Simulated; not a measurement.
## Zone-centre phonons of Li3Pb: input and output

Computed with DFT PBEsol, scalar-relativistic, plane waves, PAW.

Launched with:
```bash
dft run input.yaml --threads 1 --pin off --max-ram 3072MiB --backend cpu --events-out ev --progress --plain --runs-dir out
```

Input (bare energies are in eV):
```yaml
crystal:
  lattice:
    - [0.0, 3.3127433103, 3.3127433103]
    - [3.3127433103, 0.0, 3.3127433103]
    - [3.3127433103, 3.3127433103, 0.0]
  atoms:
    - { symbol: Li, position: [0.5, 0.5, 0.5] }
    - { symbol: Li, position: [0.25, 0.25, 0.25] }
    - { symbol: Li, position: [0.75, 0.75, 0.75] }
    - { symbol: Pb, position: [0.0, 0.0, 0.0] }
basis:
  ecutwfc: 420
kpoints:
  mp_grid: { grid: [12, 12, 12] }
hamiltonian:
  xc: pbesol
scf:
  occupations: { method: fermi_dirac, width: 0.15 }
output:
  eigenvalues: true
phonons:
  method: dfpt
  eigenvectors: true
```

Results section of the output:
```
--- Phonons (Γ-DFPT): 3 representative perturbations + reference, on 163 of 1728 k-points (Σ response iterations 9) ---
  k mesh reduced under 8 symmetry operations, with k and −k counted as one. Each operation leaves every solved displacement unchanged or reverses it
  ASR residual: 3.185e-5 → 0.000e0 eV/Å²; symmetrization residual: 1.789e-6 eV/Å²
  ASR residual per site (eV/Å²): 1.52e-5 7.82e-6 7.82e-6 3.18e-5
  Γ frequencies (cm⁻¹): 0.00 0.00 0.00 198.43 198.43 198.43 302.16 302.16 302.16 341.08 341.08 341.08
  non-analytic LO–TO correction: not included (Born effective charges unavailable; polar crystals: no LO–TO splitting at Γ)
```

Time: 72 s on 1 thread of Arm Neoverse V2, on a shared host, peak memory 0.88 GiB.

In a metal, frequencies and elastic constants depend on the k mesh and the smearing, soft modes and shear constants most. Spin–orbit coupling is left out, which can shift energies with elements as heavy as these.